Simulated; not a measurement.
EuInPt: what a change of scf.mixing.algorithm, scf.mixing.beta does

Computed with a plane-wave PAW code (scalar-relativistic, PAW set soft_2): PBEsol, collinear spin, 420 eV cutoff, k-mesh 4×8×4. These are the settings of the reference run.

Cell:

```
Eu In Pt
1.0
     7.26201    0.00000    0.00000
     0.00000    4.41361    0.00000
     0.00000    0.00000    8.40687
Eu In Pt
4 4 4
Direct
  0.96521 0.75000 0.32084
  0.53479 0.25000 0.82084
  0.46521 0.75000 0.17916
  0.03479 0.25000 0.67916
  0.14575 0.25000 0.06403
  0.64575 0.25000 0.43597
  0.85425 0.75000 0.93597
  0.35425 0.75000 0.56403
  0.26341 0.25000 0.37675
  0.76341 0.25000 0.12325
  0.23659 0.75000 0.87675
  0.73659 0.75000 0.62325
```

The reference run of this cell is solved again as a single point with these keys changed:

| key | reference run | changed run |
| --- | --- | --- |
| scf.mixing.algorithm | not typed | msr1 |
| scf.mixing.beta | not typed | 0.1 |

Problem. How far do the results move?

Solution. 

```
                                    quantity  reference run  changed run
energy, changed less reference (meV an atom)              0          0.0
                              pressure (GPa)            0.0          0.0
                        largest force (eV/Å)           0.00         0.00
                        gap on the mesh (eV)           0.00         0.00
                     moment of the cell (μB)          27.18        27.18
```

The results hardly move, so these settings together matter little here, or the typed value is the one that the program takes anyway. It took 31 iterations.

Caveats: the reference run: 4f shell without a U, which puts 4f levels too near the Fermi level; the reference run: open f or d shells may hold a state above the lowest; a single point, atoms not relaxed again.

Time and hardware: of two timed runs behind this (inputs of 12 atoms), the shorter took 1.7 min of wall time and the longer 5.9 min, on 8 threads of Arm Neoverse V1. Of these: PBEsol cell relaxation, 5.9 min. Launch command: `dft run input.yaml --threads 8 --pin off --max-ram 14336MiB --backend cpu --events-out ev --progress --plain --runs-dir out`. The hosts were shared, and the program was a development build.
